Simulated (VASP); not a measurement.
Here is a VASP 6.6.1 calculation.

File INCAR:

```
  ALGO = Normal
  EDIFF = 1E-7
  EDIFFG = -0.005
  ENCUT = 600
  GGA = PE
  IBRION = 2
  ISIF = 3
  ISMEAR = 1
  LASPH = True
  LCHARG = False
  LREAL = False
  LWAVE = False
  NELM = 80
  NSW = 90
  PREC = Accurate
  SIGMA = 0.1
```

Contents of KPOINTS:

```
k-points
0
Gamma
  14 14 14
```

The input POSCAR:

```
LuH2                                    
1.0
   -0.0000000000      2.5138725437      2.5138725437
    2.5138725437     -0.0000000000      2.5138725437
    2.5138725437      2.5138725437      0.0000000000
  Lu              H             
     1     2
Direct
     0.0000000000000000    1.0000000000000000    1.0000000000000000
     0.2500000000000000    0.2500000000000000    0.2500000000000000
     0.7500000000000000    0.7500000000000000    0.7500000000000000
```

Potentials or basis: VASP PAW PBE potentials, release 64 (Lu, H).

The run is started by

```console
$ cat potpaw_PBE.64/Lu/POTCAR potpaw_PBE.64/H/POTCAR > POTCAR
$ mpirun -np 1 vasp_std > vasp.out
```

Q: What does it give for the band gap on the k mesh?

A: None (metal or under the smearing width).

Final structure:
```yaml
crystal:
  lattice:
    - [0.00000, 2.51387, 2.51387]
    - [2.51387, 0.00000, 2.51387]
    - [2.51387, 2.51387, 0.00000]
  atoms:
    - { symbol: Lu, position: [0.00000, 0.00000, 0.00000] }
    - { symbol: H, position: [0.25000, 0.25000, 0.25000] }
    - { symbol: H, position: [0.75000, 0.75000, 0.75000] }
```

Caveat: the relaxation stopped at its first step, so nothing moved. Spin-orbit coupling is left out, which matters for the levels of Lu.

Time and hardware: the PBE cell relaxation behind this (3 atoms in its input) took 56 s of wall time on one MPI rank of Intel Xeon Platinum 8375C (Ice Lake). The host was shared with other jobs.
